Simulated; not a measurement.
The system is MgSi.

```
CELL_PARAMETERS angstrom
5.33040 -1.48281 0.00000
5.33040 1.48281 0.00000
-1.65271 0.00000 4.48063
ATOMIC_POSITIONS crystal
Si 0.34752 0.34752 0.15837
Si 0.65248 0.65248 0.84163
Mg 0.10579 0.10579 0.31405
Mg 0.89421 0.89421 0.68595
```

The cell comes from a database or a generator and needn't be the stable form of this composition.

* Program: an electronic-structure code
* Task: relaxation of cell and atoms
* Functional: PBEsol
* Potentials or basis: all-electron LAPW, scalar-relativistic
* Basis error allowed: 0.002 eV/atom
* k mesh: 9 × 9 × 6
* Occupations: fermi-dirac, width 0.05 eV
* Spin: no spin polarisation

At the start: volume 17.71 Å³/atom.

Problem. How do energy, volume and symmetry change on relaxing?

Solution. Over 7 steps the energy falls by 8.1 meV/atom and the volume is 17.42 Å³/atom (-1.6 %); space group C2/m (No. 12, to 0.05 Å).

Step by step:
| step | energy change (eV) | largest force (eV/Å) | volume (Å³) |
| --- | --- | --- | --- |
| 1 | 0.0000 | 0.1769 | 70.83 |
| 2 | -0.0090 | 0.1325 | 69.42 |
| 3 | -0.0300 | 0.0495 | 69.91 |
| 4 | -0.0320 | 0.0230 | 69.52 |
| 5 | -0.0324 | 0.0119 | 69.69 |
| 6 | -0.0325 | 0.0044 | 69.67 |
| 7 | -0.0326 | 0.0044 | 69.67 |

Final structure:
```
Si Mg
1.0
     5.16370   -1.50590   -0.02450
     5.16370    1.50590   -0.02450
    -1.62161    0.00000    4.48766
Si Mg
2 2
Direct
  0.34741 0.34741 0.15996
  0.65259 0.65259 0.84004
  0.10586 0.10586 0.31535
  0.89414 0.89414 0.68465
```

The PBEsol cell relaxation behind this (4 atoms in its input) needed 57 s of wall time on 2 threads of Arm Neoverse V2, with a peak memory of 0.51 GiB. Command: `dft run input.yaml --threads 2 --pin off --max-ram 8192MiB --backend cpu --events-out ev --progress --plain --runs-dir out`. The host was shared with other jobs. The program was a development build.
